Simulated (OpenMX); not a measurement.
The system is AlAs.

```
As Al
1.0
     0.00000    2.64846    2.64846
     2.64846    0.00000    2.64846
     2.64846    2.64846    0.00000
As Al
1 1
Direct
  0.00000 0.00000 0.00000
  0.50000 0.50000 0.50000
```

Measurements of this composition are mostly on another form, of space group No. 216.

Base run:

* Program: OpenMX 3.8.5
* Functional: PBE
* Dispersion: D4
* Potentials or basis: OpenMX 2013 PBE set, As7.0-s3p2d2, Al7.0-s2p2d1, grid cutoff 500 Ry
* k mesh: 7 × 7 × 7
* Occupations: fermi-dirac, width 0.05 eV
* Spin: no spin polarisation

Its results: band gap on the k mesh none (metal or under the smearing width); pressure -2.6 GPa.

**Question.** The run is repeated on the same cell with these changes: dispersion from D4 to none. What comes out?

**Answer.** Band gap on the k mesh none (metal or under the smearing width); pressure 0.7 GPa.

Dispersion adds attraction, which lowers the pressure at fixed volume and, as a term added to the energy, leaves the levels alone.

Caveats: the basis of atomic orbitals isn't converged, which shifts pressures, moduli and gaps; pairwise dispersion overbinds metals, which lowers pressure and volume (some runs).

Wall times with 2 atoms in the input: PBE+D4 single point, 1.9 min; PBE single point, 1.9 min. They ran on one thread of Intel Xeon 6975P-C (Granite Rapids). This isn't a like-for-like benchmark. The hosts were shared with other jobs, which can slow a run.
